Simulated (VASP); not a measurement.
# MgSi (P4/mmm) in VASP: notebook

One crystal, MgSi, is run at these levels: PBE; tasks: single point.

All numbers are computed with VASP 6.6.1; they aren't measurements. Logs are shortened: lines on timing, memory, paths and dates and some standing lists are left out, and cuts for length are marked.

## Step 1: The structure

The structure is tetragonal, space group P4/mmm (No. 123). Conventional cell: a = 2.908 Å, b = 2.908 Å, c = 4.103 Å, α = 90.00°, β = 90.00°, γ = 90.00°. Around Si (site symmetry 4/mmm) lie 8 Mg at 2.90 Å and 4 Si at 2.91 Å. Mg (site symmetry 4/mmm) has 8 Si at 2.90 Å and 4 Mg at 2.91 Å as nearest neighbours.

The cell comes from a database or a generator and needn't be the stable form of this composition.

## Step 2: Single point, PBE

Input file INCAR:

```
PREC = Accurate
ENCUT = 500
EDIFF = 1E-7
ISMEAR = 0
SIGMA = 0.02
LREAL = False
LASPH = True
NELM = 60
ALGO = Normal
ISIF = 2
LWAVE = False
LCHARG = True
GGA = PE
LELF = True
LVHAR = True
```

Input file KPOINTS:

```
regular mesh
0
Gamma
  5 5 4
```

Input file POSCAR:

```
MgSi
1.0
    2.9083940000      0.0000000000      0.0000000000
    0.0000000000      2.9083940000      0.0000000000
    0.0000000000      0.0000000000      4.1034270000
Si Mg
1 1
Direct
    0.5000000000      0.5000000000      0.5000000000
    0.0000000000      0.0000000000      0.0000000000
```

Potentials or basis: VASP PAW PBE potentials, release 64 (Si_GW, Mg_GW).

On the command line:

```sh
$ cat potpaw_PBE.64/Si_GW/POTCAR potpaw_PBE.64/Mg_GW/POTCAR > POTCAR
$ mpirun -np 1 vasp_std > vasp.out
```

OUTCAR:

```text
PREC = Accurate
   ENCUT = 500
   EDIFF = 1E-7
   ISMEAR = 0
   LREAL = False
   LASPH = True
   NELM = 60
   ISIF = 2
   GGA = PE

 ion  position               nearest neighbor table
   1  0.500  0.500  0.500-
   2  0.000  0.000  0.000-

  LATTYP: Found a simple tetragonal cell.
 ALAT       =     2.9083940000
 C/A-ratio  =     1.4108910278

  Lattice vectors:

 A1 = (   2.9083940000,   0.0000000000,   0.0000000000)
 A2 = (   0.0000000000,   2.9083940000,   0.0000000000)
 A3 = (   0.0000000000,   0.0000000000,   4.1034270000)

Analysis of symmetry for initial positions (statically):
=====================================================================
 Subroutine PRICEL returns:
 Original cell was already a primitive cell.

 Routine SETGRP: Setting up the symmetry group for a
 simple tetragonal supercell.

 Subroutine GETGRP returns: Found 16 space group operations
 (whereof 16 operations were pure point group operations)
 out of a pool of 16 trial point group operations.

The static configuration has the point symmetry D_4h.

Analysis of symmetry for dynamics (positions and initial velocities):
=====================================================================
 Subroutine PRICEL returns:
 Original cell was already a primitive cell.

 Routine SETGRP: Setting up the symmetry group for a
 simple tetragonal supercell.

 Subroutine GETGRP returns: Found 16 space group operations
 (whereof 16 operations were pure point group operations)
 out of a pool of 16 trial point group operations.

The dynamic configuration has the point symmetry D_4h.

 Subroutine INISYM returns: Found 16 space group operations
 (whereof 16 operations are pure point group operations),
 and found     1 'primitive' translations

----------------------------------------------------------------------------------------

                                     Primitive cell

  volume of cell :      34.7099

  direct lattice vectors                    reciprocal lattice vectors
     2.908394000  0.000000000  0.000000000     0.343832369  0.000000000  0.000000000
     0.000000000  2.908394000  0.000000000     0.000000000  0.343832369  0.000000000
     0.000000000  0.000000000  4.103427000     0.000000000  0.000000000  0.243698743

  length of vectors
     2.908394000  2.908394000  4.103427000     0.343832369  0.343832369  0.243698743

  position of ions in fractional coordinates (direct lattice)
     0.500000000  0.500000000  0.500000000
     0.000000000  0.000000000  0.000000000

  ion indices of the primitive-cell ions
   primitive index   ion index
                 1           1
                 2           2

----------------------------------------------------------------------------------------

 KPOINTS: regular mesh

Automatic generation of k-mesh.
 Grid dimensions read from file:
 generate k-points for:    5    5    4

 Generating k-lattice:

  Cartesian coordinates                     Fractional coordinates (reciprocal lattice)
     0.068766474  0.000000000  0.000000000     0.200000000  0.000000000  0.000000000
     0.000000000  0.068766474  0.000000000     0.000000000  0.200000000  0.000000000
     0.000000000  0.000000000  0.060924686     0.000000000  0.000000000  0.250000000

  Length of vectors
     0.068766474  0.068766474  0.060924686

  Shift w.r.t. Gamma in fractional coordinates (k-lattice)
     0.000000000  0.000000000  0.000000000

 Subroutine IBZKPT returns following result:
 ===========================================

 Found     18 irreducible k-points:

 Following reciprocal coordinates:
            Coordinates               Weight
  0.000000  0.000000  0.000000      1.000000
  0.200000  0.000000  0.000000      4.000000
  0.400000  0.000000  0.000000      4.000000
  0.200000  0.200000  0.000000      4.000000
  0.400000  0.200000  0.000000      8.000000
  0.400000  0.400000  0.000000      4.000000
[... 10 lines left out ...]
  0.400000  0.200000  0.500000      8.000000
  0.400000  0.400000  0.500000      4.000000
   k-points           NKPTS =     18   k-points in BZ     NKDIM =     18   number of bands    NBANDS=      7
   number of dos      NEDOS =    301   number of ions     NIONS =      2
   total plane-waves  NPLWV =  17280
   dimension x,y,z NGX =    24 NGY =   24 NGZ =   30
   dimension x,y,z NGXF=    48 NGYF=   48 NGZF=   60
   ions per type =               1   1
   NGX,Y,Z   is equivalent  to a cutoff of  13.72, 13.72, 12.15 a.u.
   NGXF,Y,Z  is equivalent  to a cutoff of  27.44, 27.44, 24.31 a.u.
 SYSTEM =  unknown system
   PREC   = accura    normal or accurate (medium, high low for compatibility)
   ISTART =      0    job   : 0-new  1-cont  2-samecut
   ICHARG =      2    charge: 1-file 2-atom 10-const
   ISPIN  =      1    spin polarized calculation?
   LNONCOLLINEAR =      F non collinear calculations
   LSORBIT =      F    spin-orbit coupling
   LASPH  =      T    aspherical Exc in radial PAW
   ENCUT  =  500.0 eV  36.75 Ry    6.06 a.u.   5.30  5.30  7.48*2*pi/ulx,y,z
   NELM   =     60;   NELMIN=  2; NELMDL= -5     # of ELM steps
   EDIFF  = 0.1E-06   stopping-criterion for ELM
   LREAL  =      F    real-space projection
   EDIFFG = 0.1E-05   stopping-criterion for IOM
   NSW    =      0    number of steps for IOM
   IBRION =     -1    ionic relax: 0-MD 1-quasi-New 2-CG
   NFREE  =      0    steps in history (QN), initial steepest desc. (CG)
   ISIF   =      2    stress and relaxation
   ISYM   =      2    0-nonsym 1-usesym 2-fastsym
   POTIM  = 0.5000    time-step for ionic-motion
   TEBEG  =    0.0;   TEEND  =   0.0 temperature during run
   PSTRESS=    0.0 pullay stress
   NELECT =       6.0000    total number of electrons
   NUPDOWN=      -1.0000    fix difference up-down
   EMIN   =  10.00;   EMAX   =-10.00  energy-range for DOS
   EFERMI =   0.00;   METHOD = LEGACY
   ISMEAR =     0;   SIGMA  =   0.02  broadening in eV -4-tet -1-fermi 0-gaus
   EFERMI_NEDOS =   21; number of points for ismear=-14 and -15
   IALGO  =     38    algorithm
   IMIX   =      4    mixing-type and parameters
     AMIX     =   0.40;   BMIX     =  1.00
     AMIX_MAG =   1.60;   BMIX_MAG =  1.00
  volume/ion in A,a.u.               =      17.35       117.12
  Fermi-wavevector in a.u.,A,eV,Ry     =   0.911957  1.723348 11.315488  0.831665
  Thomas-Fermi vector in A             =   2.036296
   LORBIT       =      0    0 simple, 1 ext, 2 COOP (PROOUT), +10 PAW based schemes
   GGA     = PE    functional components
   LHFCALC =     F    Hartree Fock is set to
   AEXX    =    0.0000 exact exchange contribution
   IVDW    =     0    specifies the selected vdW correction
   LEPSILON=     F    determine dielectric tensor
   LRPA    =     F    only Hartree local field effects (RPA)
 non-spin polarized calculation
 Gauss-broadening in eV      SIGMA  =   0.02
  energy-cutoff  :      500.00
  volume of cell :       34.71
 maximum number of plane-waves:       903
 NGX is ok and might be reduce to    24
   NGX = 11   NGY = 11   NGZ = 15

 number of electron       6.0000000 magnetization

 Free energy of the ion-electron system (eV)
  ---------------------------------------------------
  ext. energy  EPLUGINS =         0.00000000
  ---------------------------------------------------
  free energy    TOTEN  =        -6.58658303 eV

  energy without entropy =       -6.58606335  energy(sigma->0) =       -6.58632319

 E-fermi :   5.9053     XC(G=0):  -9.8947

 val. band max:        5.8876570800   @ k =   0.4000   0.2000   0.0000
 cond. band min:       6.0378556627   @ k =   0.2000   0.2000   0.2500
 fundamental gap:      0.1501985827
 Fermi energy:         5.9053288946

 k-point     1 :       0.0000    0.0000    0.0000
  band No.  band energies     occupation
      1      -5.3289      2.00000
      2       3.1131      2.00000
      3       4.9731      2.00000
      4      10.2781      0.00000
      5      10.2781      0.00000
      6      11.3509      0.00000
      7      14.2766      0.00000

 k-point     2 :       0.2000    0.0000    0.0000
  band No.  band energies     occupation
      1      -4.6589      2.00000
      2       3.7027      2.00000
      3       5.4769      2.00000
      4       5.7266      2.00000
      5      10.7989      0.00000
      6      13.3170      0.00000
      7      13.7985      0.00000

 k-point     3 :       0.4000    0.0000    0.0000
  band No.  band energies     occupation
      1      -2.7709      2.00000
      2       1.1595      2.00000
      3       5.2830      2.00000
      4       7.5920      0.00000
      5       9.6936      0.00000
      6      11.1942      0.00000
      7      12.0918      0.00000

 k-point     4 :       0.2000    0.2000    0.0000
  band No.  band energies     occupation
      1      -3.9920      2.00000
      2       4.2955      2.00000
      3       5.7117      2.00000
      4       6.2512      0.00000
      5       6.8023      0.00000
      6      14.2799      0.00000
      7      14.5318      0.00000

 k-point     5 :       0.4000    0.2000    0.0000
  band No.  band energies     occupation
      1      -2.1118      2.00000
      2       1.7810      2.00000
      3       5.8877      1.78855
      4       7.8011      0.00000
      5       8.3186      0.00000
      6      10.2798      0.00000
      7      11.7145      0.00000
[... 101 lines left out ...]
 k-point    16 :       0.2000    0.2000    0.5000
  band No.  band energies     occupation
      1      -3.0255      2.00000
      2       0.1889      2.00000
      3       6.4952      0.00000
      4       7.5135      0.00000
      5       9.9772      0.00000
      6      11.0097      0.00000
      7      14.8322      0.00000

 k-point    17 :       0.4000    0.2000    0.5000
  band No.  band energies     occupation
      1      -1.1991      2.00000
      2       2.0427      2.00000
      3       2.6655      2.00000
      4       6.0847      0.00000
      5       8.6574      0.00000
      6      12.0492      0.00000
      7      12.9750      0.00000

 k-point    18 :       0.4000    0.4000    0.5000
  band No.  band energies     occupation
      1       0.6669      2.00000
      2       3.8378      2.00000
      3       3.9273      2.00000
      4       4.7409      2.00000
      5       7.4825      0.00000
      6       8.0071      0.00000
      7       8.8909      0.00000

------------------------ aborting loop because EDIFF is reached ----------------------------------------

  FORCE on cell =-STRESS in cart. coord.  units (eV):
  Direction    XX          YY          ZZ          XY          YZ          ZX
  --------------------------------------------------------------------------------------
  -------------------------------------------------------------------------------------
  Total       -0.2099702     -0.2099702      0.6710865      0.0000000      0.0000000      0.0000000
  in kB       -9.6920347     -9.6920347     30.9767523      0.0000000      0.0000000      0.0000000
  external PRESSURE =       3.8642276 kB  Pullay stress =       0.0000000 kB

 VOLUME and BASIS-vectors are now :
 -----------------------------------------------------------------------------
  energy-cutoff  :      500.00
  volume of cell :       34.71
      direct lattice vectors                 reciprocal lattice vectors
     2.908394000  0.000000000  0.000000000     0.343832369  0.000000000  0.000000000
     0.000000000  2.908394000  0.000000000     0.000000000  0.343832369  0.000000000
     0.000000000  0.000000000  4.103427000     0.000000000  0.000000000  0.243698743

 POSITION                                       TOTAL-FORCE (eV/Angst)
 -----------------------------------------------------------------------------------
      1.45420      1.45420      2.05171         0.000000      0.000000      0.000000
      0.00000      0.00000      0.00000         0.000000      0.000000      0.000000
 -----------------------------------------------------------------------------------
    total drift:                               -0.000000     -0.000000     -0.000000

  FREE ENERGIE OF THE ION-ELECTRON SYSTEM (eV)
  ---------------------------------------------------
  free  energy   TOTEN  =        -6.5865830280 eV

  energy  without entropy=       -6.5860633522  energy(sigma->0) =       -6.58632319
```

It took 6 s on 1 thread of Intel Xeon 6975P-C (Granite Rapids), shared host; peak memory 0.14 GiB.

Results:

```
Free energy            : -6.5866 eV
Pressure               : 0.4 GPa
Band gap on the k mesh : none (metal or under the smearing width)
```

Stress tensor (GPa, compression positive):
```
-0.97  0.00  0.00
 0.00 -0.97  0.00
 0.00  0.00  3.10
```

Caveat: the k mesh is coarse (spacing up to 0.43 Å⁻¹), so the values aren't converged.

## Step 3: Single point, PBE

Input file INCAR:

```
PREC     = Accurate       # precision mode
ENCUT    = 500            # plane-wave cutoff, eV
EDIFF    = 1E-7           # SCF threshold, eV
ISMEAR   = 0              # smearing method
SIGMA    = 0.02           # smearing width, eV
LREAL    = F              # projectors in reciprocal space
LASPH    = T              # aspherical terms in the spheres
NELM     = 80             # most SCF steps
ALGO     = Fast           # electronic algorithm
ISIF     = 2              # what is computed and relaxed
LWAVE    = F              # write WAVECAR
LCHARG   = F              # write CHGCAR
GGA      = PE             # functional
NBANDS   = 10             # bands
```

Input file KPOINTS:

```
regular mesh
0
Gamma
  4 4 3
```

POSCAR is that of step 2.

Potentials or basis: VASP PAW PBE potentials, release 64 (Si_GW, Mg_GW).

On the command line:

```sh
$ cat potpaw_PBE.64/Si_GW/POTCAR potpaw_PBE.64/Mg_GW/POTCAR > POTCAR
$ mpirun -np 1 vasp_std > vasp.out
```

Run time: 11 s. Hardware: 1 thread of Intel Xeon Platinum 8259CL at 2.50GHz (Skylake/Cascade Lake), shared host; peak memory 0.14 GiB.

The run converged. Its results:

- Free energy: -6.3411 eV
- Pressure: -1.5 GPa
- Band gap on the k mesh: none (metal or under the smearing width)

Stress tensor (GPa, compression positive):
```
 0.81  0.00  0.00
 0.00  0.81  0.00
 0.00  0.00 -6.08
```

Levels at points of the mesh, in eV from the Fermi level:
```tsv
k point	band 1	band 2	band 3	band 4	band 5	band 6	band 7
(0.00, 0.00, 0.00)	-11.12	-2.73	-0.91	4.52	4.52	5.57	8.47
(0.50, 0.00, 0.00)	-7.78	-5.71	-0.04	2.57	3.01	4.18	6.69
(0.50, 0.50, 0.00)	-4.29	-2.92	-2.92	0.60	2.81	5.66	5.66
```

Caveat: the k mesh is coarse (spacing up to 0.54 Å⁻¹), so the values aren't converged.
